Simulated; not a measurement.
# CsH: frozen-core PAW against all-electron methods

```
Cs H
1.0
     3.81841    0.00000    0.00000
     0.00000    3.81841    0.00000
     0.00000    0.00000    3.81841
Cs H
1 1
Cartesian
  0.0000 0.0000 0.0000
  1.9092 1.9092 1.9092
```

Atoms are numbered in the order listed.

Structure from Materials Project entry mp-632319 (possibly hypothetical), not relaxed further.

No spin–orbit coupling, which matters for the heavy atoms here.

Methods: DFT, PBEsol, PAW with the program's default frozen-core files, scalar-relativistic; DFT, PBEsol, all-electron LAPW, scalar-relativistic.

For PAW: a Γ-centred 8×8×8 k mesh, Fermi–Dirac smearing of 0.01 eV, cutoff 420 eV, no spin polarisation; the PAW files were made with PBE, and the program remakes their frozen cores for this functional. LAPW targets a basis error of 0.5 meV/atom. The runs share mesh, smearing and spin set-up. Plane-wave (PAW) pressures include the program's estimate of the Pulay term.

Stress and pressure are positive in compression.

Levels count from the top of the valence band.

PAW results:

| quantity | PAW |
| --- | --- |
| pressure (GPa) | -0.92 |
| band gap (eV) | 2.455 |
| highest filled level at Γ (eV) | -2.053 |
| lowest empty level at Γ (eV) | 3.235 |
| highest filled level at X (eV) | -0.258 |
| lowest empty level at X (eV) | 2.455 |
| highest filled level at R (eV) | 0.000 |
| lowest empty level at R (eV) | 2.581 |

Q: What does all-electron LAPW give for the same quantities?

A: 
| quantity | LAPW |
| --- | --- |
| pressure (GPa) | -0.92 |
| band gap (eV) | 2.455 |
| highest filled level at Γ (eV) | -2.053 |
| lowest empty level at Γ (eV) | 3.235 |
| highest filled level at X (eV) | -0.258 |
| lowest empty level at X (eV) | 2.455 |
| highest filled level at R (eV) | 0.000 |
| lowest empty level at R (eV) | 2.581 |

Of two timed runs behind this (inputs of 2 atoms), the shorter took 3.6 s of wall time and the longer 6.2 s, on one thread of Arm Neoverse V1. Launch command: `dft run input.yaml --threads 1 --pin off --max-ram 2048MiB --backend cpu --events-out ev --progress --plain --runs-dir out`. The hosts were shared, so the times are rough. The program was a development build.
